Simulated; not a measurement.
BaRuO3:

```
Ba Ru O
1.0
     4.06367    0.00000    0.00000
     0.00000    4.06367    0.00000
     0.00000    0.00000    4.06367
Ba Ru O
1 1 3
Direct
  0.00000 0.00000 0.00000
  0.50000 0.50000 0.50000
  0.00000 0.50000 0.50000
  0.50000 0.00000 0.50000
  0.50000 0.50000 0.00000
```

The cell is a database's computed one.

```yaml
Program: an electronic-structure code
Task: relaxation of cell and atoms
Functional: PBEsol
Potentials_or_basis: built-in PAW
Cutoff: "420 eV (not typed: the program's choice for these potentials)"
k_mesh: 7 × 7 × 7
Occupations: fermi-dirac, width 0.05 eV
Spin: no spin polarisation
```

At the start: volume 13.42 Å³/atom.

Where does the relaxation end?

It ends after 7 steps and the volume is 12.52 Å³/atom (-6.7 %); space group Pm-3m (No. 221, to 0.05 Å).

Step by step:
```csv
step,energy change (eV),largest force (eV/Å),volume (Å³)
1,0.0000,0.0000,67.10
2,-0.1732,0.0000,62.02
3,-0.1748,0.0000,62.80
4,-0.1751,0.0000,62.73
5,-0.1632,0.0000,62.73
6,-0.1638,0.0000,62.61
7,-0.1637,0.0000,62.61
```

Final structure:
```yaml
crystal:
  lattice:
    - [3.97093, 0.00000, 0.00000]
    - [0.00000, 3.97093, 0.00000]
    - [0.00000, 0.00000, 3.97093]
  atoms:
    - { symbol: Ba, position: [0.00000, 0.00000, 0.00000] }
    - { symbol: Ru, position: [0.50000, 0.50000, 0.50000] }
    - { symbol: O, position: [0.00000, 0.50000, 0.50000] }
    - { symbol: O, position: [0.50000, 0.00000, 0.50000] }
    - { symbol: O, position: [0.50000, 0.50000, 0.00000] }
```

Caveat: the plane-wave basis is chosen anew once the cell has moved, so the energies of steps on either side of that aren't comparable; the pressure holds a Pulay correction of +0.6 GPa for the finite cutoff; the PAW data sets come from PBE, with cores solved anew for the run's functional, which leaves a small shift of forces and pressure.

Time and hardware: a run of the PBEsol cell relaxation behind this (5 atoms in its input) took 23 s of wall time on one thread of Intel Xeon at 2.3 GHz, with a peak memory of 0.43 GiB. The command was `dft run input.yaml --threads 1 --pin off --max-ram 3584MiB --backend cpu --events-out ev --progress --plain --runs-dir out`. The host was shared with other jobs. The program was a development build.
